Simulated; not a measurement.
MgBr2: course of a relaxation

Level of theory: DFT PBE, scalar-relativistic, plane waves, PAW. Settings: 420 eV cutoff, 9×9×4 k-mesh, Gaussian smearing of 0.02 eV, no spin polarisation.

What was changed: strain along c alone, the other axes held, atoms relaxed: -2.0 %.

Input:

```yaml
crystal:
  lattice:
    - [3.8831247177, 0.0, 0.0]
    - [-1.9415623589, 3.3628846516, 0.0]
    - [0.0, 0.0, 7.127076193]
  atoms:
    - { symbol: Mg, position: [0.0, 0.0, 0.0] }
    - { symbol: Br, position: [0.3333333333, 0.6666666667, 0.2092782113] }
    - { symbol: Br, position: [0.6666666667, 0.3333333333, 0.7907217887] }
basis:
  ecutwfc: 420
kpoints:
  mp_grid: { grid: [9, 9, 4] }
hamiltonian:
  xc: pbe
scf:
  occupations: { method: gaussian, width: 0.02 }
output:
  forces: true
  stress: true
  eigenvalues: true
relax:
  adjacent_minimum: "off"
  f_tol: 0.008
  max_steps: 40
```

F is the free energy.

Steps:

```tsv
step	F − F(1) (eV)	largest force component (eV/Å)
1	0.0000	0.087
2	0.0001	0.089
3	0.0000	0.087
4	0.0001	0.089
5	-0.0013	0.002
```

Relaxed structure:

```
CELL_PARAMETERS angstrom
3.88312 0.00000 0.00000
-1.94156 3.36288 0.00000
0.00000 0.00000 7.12708
ATOMIC_POSITIONS crystal
Mg 0.00000 0.00000 0.00000
Br 0.33333 0.66667 0.21143
Br 0.66667 0.33333 0.78857
```

Symmetry: P-3m1, No. 164, trigonal system. The conventional cell has a = 3.883 Å, b = 3.883 Å, c = 7.127 Å, α = 90.00°, β = 90.00°, γ = 120.00°. Around Mg (site symmetry -3m) lie 6 Br at 2.70 Å. Around Br (site symmetry 3m) lie 3 Mg at 2.70 Å.

The run converged. The run took roughly 13 core-seconds.